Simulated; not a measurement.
SnBr2: computed properties

These are results of DFT PBE, scalar-relativistic, plane waves, PAW, not measurements.

Plane waves to 420 eV, a k mesh through Γ of 10×10×10 on the computed 6-atom cell and Gaussian smearing (0.01 eV); no spin polarisation.

The structure is relaxed at this level of theory with its symmetry kept, and needn't be the ground state of this composition.

Space group Immm (No. 71). a = 4.541 Å, b = 9.894 Å, c = 11.443 Å, α = 90.00°, β = 90.00°, γ = 90.00°
```csv
atom,site,symmetry,x,y,z
Sn,2c,mmm,0.5000,0.5000,0.0000
Sn,2a,mmm,0.0000,0.0000,0.0000
Br,4g,m2m,0.0000,0.2972,0.0000
Br,4i,mm2,0.5000,0.5000,0.7440
```

| Quantity | Value |
| --- | --- |
| Space group | Immm (No. 71) |
| Volume per atom | 289.1 bohr³ |
| Formation energy from the elements' standard states (uncorrected) | -0.620 eV/atom |
| Kohn–Sham band gap | 0.15 eV |
| Orbital (Löwdin) character of the top 1 eV of the valence band | Br 4p 64 %, Sn 5s 25 %, Sn 5p 8 % |
| Orbital (Löwdin) character of the lowest 1 eV of the conduction band | Sn 5p 78 %, Br 4p 18 % |
| Bader charge by site (e) | Sn (1 in the cell) 1.17, Sn (1 in the cell) 1.10, Br (2 in the cell) -0.57, Br (2 in the cell) -0.56 |

Another cell of SnBr2 relaxed alike, in P-3m1, lies 163 meV/atom lower, so this cell isn't the stable form at this level.

The cell was found from a structure generator's guess, not taken from experiment. Kohn–Sham gaps at this level usually fall short of measured ones. Löwdin shares on free-atom orbitals overweight diffuse shells in the empty bands.

Wall-clock times, where recorded: PBE cell relaxation (2 runs, 3 to 6 atoms), 2.8 to 64 s each; PBE single point (6 atoms), 1.9 min. They ran on one thread of AMD EPYC 9R45 (Zen 5). Launch command: `dft run input.yaml --threads 1 --pin off --max-ram 2560MiB --backend cpu --events-out ev --progress --plain --runs-dir out`. Each time covers all that its run computed. The hosts were shared, and the program was a development build.
